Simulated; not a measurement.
# YZn: what symmetry allows forces and stress to be

```yaml
crystal:
  lattice:
    - [0.00000, 3.03460, 3.03460]
    - [2.94571, 0.00000, 3.03460]
    - [2.94571, 3.03460, 0.00000]
  atoms:
    - { symbol: Y, position: [0.01012, 0.98988, 0.98988] }
    - { symbol: Zn, position: [0.48988, 0.51012, 0.51012] }
```

Method: DFT PBE, scalar-relativistic, plane waves, PAW.

Plane waves to 420 eV, a k mesh through Γ of 10×10×10 on the computed 2-atom cell and Gaussian smearing (0.10 eV); no spin polarisation.

This distorted cell has space group I4mm, with 8 operations.

Question: Without a calculation: in which directions can each atom feel a force?

Answer: A force must be left unchanged by every operation that keeps its atom in place, so it lies in the space that those operations leave fixed. Atoms that the group maps onto each other feel forces of one size.
```
atom site symmetry operations at the site equivalent to atom allowed force (Cartesian)
  Y1            4mm                       8                   1   along (1.00, 0.00, 0.00)
 Zn2            4mm                       8                   2   along (1.00, 0.00, 0.00)
```

That leaves 2 independent force components of 6, tied by 1 condition that the forces sum to zero, so 1 remains. A relaxation in this cell that keeps the symmetry moves the atoms in these directions alone.

Question: And the stress tensor?

Answer: It must be invariant under the point group, which leaves 2 independent components: yz, xz, xy vanish; yy = zz.

Question: Do the computed values obey this?

Answer: Yes. Forces (eV/Å):
```
Y1   0.448  0.000  0.000
Zn2 -0.448  0.000  0.000
```

Stress (GPa, compression positive, xx yy zz yz xz xy): 1.10 -3.41 -3.41 0.00 0.00 0.00. The program imposes the same operations on density, forces and stress, so this confirms the analysis and is no independent test of the calculation.

Run time: the PBE single point behind this (2 atoms in its input) needed 19 s of wall time on one thread (processor not recorded). The command was `dft run input.yaml --threads 1 --pin off --max-ram 1331MiB --backend cpu --events-out ev --progress --plain --runs-dir out`. The program was a development build.
